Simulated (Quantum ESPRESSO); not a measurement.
Crystal: PtSeS.

```
Pt Se S
1.0
     3.68248    0.00000    0.00000
    -1.84124    3.18912    0.00000
     0.00000    0.00000    5.42638
Pt Se S
1 1 1
Direct
  0.33333 0.66667 0.00807
  0.00000 0.00000 0.76167
  0.66667 0.33333 0.23026
```

The cell comes from a database or a generator and needn't be the stable form of this composition.

Base run:

```yaml
Program: Quantum ESPRESSO 7.5
Functional: LDA
Potentials_or_basis: GBRV 1.5 LDA
Cutoff: 612 eV
Density_cutoff: 4898 eV
k_mesh: 8 × 8 × 5
Occupations: fermi-dirac, width 0.05 eV
Spin: no spin polarisation
```

Its results: band gap on the k mesh 0.47 eV, indirect (least direct gap 0.74 eV); pressure -7.6 GPa; largest force 0.650 eV/Å.

The run is repeated on the same cell with these changes: functional from LDA to PBEsol; potentials or basis from GBRV 1.5 LDA to GBRV 1.5 PBEsol. What comes out?

Band gap on the k mesh 0.49 eV, indirect (least direct gap 0.78 eV); pressure -5.3 GPa; largest force 0.517 eV/Å.

Caveats: some levels on the path didn't converge; spin-orbit coupling is left out, which moves the levels of the heavy elements; the mesh misses the band edges, which the band path finds closer together; this functional lacks dispersion, which binds the layers, so the pressure and a relaxed spacing across them are unreliable (some runs).

Wall times with 3 atoms in the input: PBEsol band structure, 39 s; LDA band structure, 41 s. They ran on 2 MPI ranks of AMD EPYC 9R45 (Zen 5). The times give a sense of scale, and aren't a controlled comparison. The hosts were shared with other jobs.
